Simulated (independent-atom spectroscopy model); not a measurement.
BiF₅: photoelectron survey

Material: BiF₅, density 5.512 g/cm³ (from a cell in the Crystallography Open Database). Peak areas are calculated for a homogeneous solid (computed cross sections, dipole angular factors, TPP-2M paths, tabulated binding energies of the elements, no chemical shifts). The TPP-2M gap parameter is set to 0, which shortens the paths if the solid is an insulator. Listed are full shells bound by more than 14 eV, with kinetic energy above 150 eV and area above 1 % of the strongest (a doublet is listed only if both partners pass the cuts on binding and kinetic energy, and then whole if its stronger partner passes 1 %); Auger lines and the 2s levels of N, O and F are left out, and shallow levels are bands in real solids.

Input settings:

```yaml
task: "xps"
elements: ["Bi", "F"]
counts: [1, 5]
density: 5.512   # g/cm^3
photon_energy: 1486.7   # eV
source_analyser_angle: 60   # deg
valence_electrons: 40
tpp_gap_parameter: 0.0   # eV
```

Conditions: photon energy 1486.7 eV, 60° between source and analyser.

| binding energy (eV) | assignment | relative intensity |
| --- | --- | --- |
| 23.8 | Bi 5d5/2 | 12.1 |
| 26.9 | Bi 5d3/2 | 8.4 |
| 92.6 | Bi 5p3/2 | 9.5 |
| 119.0 | Bi 5p1/2 | 3.6 |
| 157.0 | Bi 4f7/2 | 86.1 |
| 159.3 | Bi 5s | 3.7 |
| 162.3 | Bi 4f5/2 | 67.4 |
| 440.1 | Bi 4d5/2 | 70.9 |
| 464.0 | Bi 4d3/2 | 46.9 |
| 678.8 | Bi 4p3/2 | 28.7 |
| 685.4 | F 1s | 100.0 |
| 805.2 | Bi 4p1/2 | 8.1 |
| 939.0 | Bi 4s | 6.9 |

Task: How do the shares of the listed intensity compare with the atomic fractions?

Result: Bi: 77.9 % of the intensity, 16.7 % of the atoms; F: 22.1 % of the intensity, 83.3 % of the atoms. Subshell cross sections and mean free paths differ from peak to peak.
